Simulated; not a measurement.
# Calculated quadrupolar parameters for MgSiH₆O₆

The cell is a Materials Project structure (computed, not necessarily an observed phase).

Space group P2_1 (No. 4); a = 5.1617, b = 5.2026, c = 7.3640 Å, β = 90.08°.

```csv
site,Wyckoff,site symmetry,x,y,z
Mg,2a,1,0.2472,0.0081,0.2512
Si,2a,1,0.7480,0.5078,0.2492
H5,2a,1,0.5415,0.3010,0.4896
H7,2a,1,0.0354,0.2012,0.9856
H9,2a,1,0.6964,0.0447,0.7738
H11,2a,1,0.2263,0.4540,0.7313
H13,2a,1,0.0658,0.3519,0.4472
H15,2a,1,0.5877,0.1919,0.0511
O17,2a,1,0.6328,0.4672,0.4793
O19,2a,1,0.1331,0.0383,0.9801
O21,2a,1,0.1092,0.3109,0.6908
O23,2a,1,0.5582,0.1686,0.8116
O25,2a,1,0.0510,0.3494,0.3120
O27,2a,1,0.5978,0.2059,0.1869
```

One atom of each set is listed.

Level of theory: DFT, PBE, plane waves and PAW, scalar-relativistic, 420 eV cutoff, Γ-centred 5×5×4 k-points, Fermi–Dirac smearing 0.02 eV.

Conventions: |V_zz| ≥ |V_yy| ≥ |V_xx|, η = (V_xx − V_yy)/V_zz, C_Q = eQV_zz/h.

²⁵Mg: I = 5/2, Q = 199.4 mb; 2H: I = 1, Q = 2.858 mb; ¹⁷O: I = 5/2, Q = -25.58 mb. Nuclear quadrupole moments: year-2017 set (Pyykkö).

Problem. Which values are expected at the nuclei?

Solution. 

```json
{"site": "Mg", "atoms": "2", "first shell": "6 O at 2.08–2.15 Å", "V_zz (10²¹ V/m²)": "0.56", "η": "0.27", "C_Q (MHz)": "2.72"}
{"site": "Si", "atoms": "2", "first shell": "6 O at 1.80–1.84 Å", "V_zz (10²¹ V/m²)": "0.70", "η": "0.70", "C_Q (MHz)": "–"}
{"site": "H5", "atoms": "2", "first shell": "1 O at 0.99 Å; also 2 O at 1.97–2.30 Å", "V_zz (10²¹ V/m²)": "3.44", "η": "0.10", "C_Q (MHz)": "0.238"}
{"site": "H7", "atoms": "2", "first shell": "1 O at 0.99 Å; also 2 O at 1.97–2.28 Å", "V_zz (10²¹ V/m²)": "3.45", "η": "0.10", "C_Q (MHz)": "0.239"}
{"site": "H9", "atoms": "2", "first shell": "1 O at 1.00 Å; also 2 O at 1.77–2.34 Å", "V_zz (10²¹ V/m²)": "2.88", "η": "0.11", "C_Q (MHz)": "0.199"}
{"site": "H11", "atoms": "2", "first shell": "1 O at 1.00 Å; also 2 O at 1.70–2.34 Å", "V_zz (10²¹ V/m²)": "2.77", "η": "0.10", "C_Q (MHz)": "0.192"}
{"site": "H13", "atoms": "2", "first shell": "1 O at 1.00 Å; also 2 O at 1.82–2.33 Å", "V_zz (10²¹ V/m²)": "3.02", "η": "0.09", "C_Q (MHz)": "0.209"}
{"site": "H15", "atoms": "2", "first shell": "1 O at 1.00 Å; also 2 O at 1.77–2.32 Å", "V_zz (10²¹ V/m²)": "2.80", "η": "0.10", "C_Q (MHz)": "0.194"}
{"site": "O17", "atoms": "2", "first shell": "1 H at 0.99 Å, 1 Si at 1.81 Å, 1 Mg at 2.09 Å; also 1 H at 1.97 Å", "V_zz (10²¹ V/m²)": "10.95", "η": "0.95", "C_Q (MHz)": "-6.77"}
{"site": "O19", "atoms": "2", "first shell": "1 H at 0.99 Å, 1 Si at 1.80 Å, 1 Mg at 2.09 Å; also 1 H at 1.97 Å", "V_zz (10²¹ V/m²)": "10.95", "η": "0.91", "C_Q (MHz)": "-6.77"}
{"site": "O21", "atoms": "2", "first shell": "1 H at 1.00 Å, 1 Si at 1.80 Å, 1 Mg at 2.15 Å; also 1 H at 1.82 Å", "V_zz (10²¹ V/m²)": "9.03", "η": "0.95", "C_Q (MHz)": "-5.58"}
{"site": "O23", "atoms": "2", "first shell": "1 H at 1.00 Å, 1 Si at 1.84 Å, 1 Mg at 2.08 Å; also 1 H at 1.77 Å", "V_zz (10²¹ V/m²)": "9.44", "η": "0.92", "C_Q (MHz)": "-5.84"}
{"site": "O25", "atoms": "2", "first shell": "1 H at 1.00 Å, 1 Si at 1.83 Å, 1 Mg at 2.09 Å; also 1 H at 1.77 Å", "V_zz (10²¹ V/m²)": "9.82", "η": "0.93", "C_Q (MHz)": "-6.07"}
{"site": "O27", "atoms": "2", "first shell": "1 H at 1.00 Å, 1 Si at 1.81 Å, 1 Mg at 2.14 Å; also 1 H at 1.70 Å", "V_zz (10²¹ V/m²)": "9.75", "η": "0.93", "C_Q (MHz)": "-6.03"}
```

At H5, H7, H9, H11, H13 and H15 V_zz points along its bond to O (within 2°) in each case.

Si has no stable isotope with a ground-state quadrupole moment in the table, so no C_Q is given.

Where η is near 1 the sign of V_zz means little.

The run behind this (28 atoms in its input) needed 74 s of wall time on one thread of Arm Neoverse V2. The command was `dft run input.yaml --threads 1 --pin off --max-ram 2560MiB --backend cpu --events-out ev --progress --plain --runs-dir out`. The host was shared, and the program was a development build.
